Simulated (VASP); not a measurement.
A run of VASP 6.6.1 is set up as follows.

The input INCAR:

```
SYSTEM = SiO2
  PREC = Accurate
  ENCUT = 600
  EDIFF = 1E-6
  ISMEAR = 0
  SIGMA = 0.1
  LREAL = .False.
  LASPH = .True.
  NELM = 100
  ALGO = Fast
  ISIF = 3
  LWAVE = .False.
  LCHARG = .False.
  GGA = PE
  IBRION = 2
  NSW = 60
  EDIFFG = -0.04
```

File KPOINTS:

```
regular mesh
0
Gamma
  6 6 4
  0 0 0
```

The input POSCAR:

```
SiO2
1.0
    4.9149661100      0.0000000000      0.0000000000
   -2.4574830500      4.2564854600      0.0000000000
    0.0000000000      0.0000000000      5.4313011200
Si O
3 6
Direct
    0.5310885900      0.5310885900      0.0000000000
    0.0000000000      0.4689114100      0.6666666900
    0.4689114100      0.0000000000      0.3333333400
    0.2692231200      0.4133943000      0.7848910100
    0.5866057300      0.8558288200      0.1182243100
    0.1441711800      0.7307769100      0.4515576400
    0.4133943000      0.2692231200      0.2151090200
    0.7307769100      0.1441711800      0.5484423600
    0.8558288200      0.5866057300      0.8817756800
```

Potentials or basis: VASP PAW PBE potentials, release 64 (Si, O).

Command:

```bash
$ cat potpaw_PBE.64/Si/POTCAR potpaw_PBE.64/O/POTCAR > POTCAR
$ mpirun -np 1 vasp_std > vasp.out
```

Predict the relaxed cell.

a = 5.007 Å, b = 5.007 Å, c = 5.502 Å, α = 90.00°, β = 90.00°, γ = 120.00°.

Predict the space group after relaxing (to 0.05 Å).

P3_121 (No. 152).

Estimate the relaxed volume.

13.27 Å³/atom.

Forces in eV/Å, atoms in the order of the input:
```
Si   0.001  0.003  0.000
Si   0.001 -0.003  0.000
Si  -0.003  0.000  0.000
O   -0.005  0.021 -0.009
O   -0.016 -0.014 -0.009
O    0.020 -0.006 -0.009
O    0.020  0.006  0.009
O   -0.016  0.014  0.009
O   -0.005 -0.021  0.009
```

Timing: the PBE cell relaxation behind this (9 atoms in its input) needed 10 min of wall time on one MPI rank of Intel Xeon Platinum 8488C (Sapphire Rapids). The host was shared, so the time is rough.
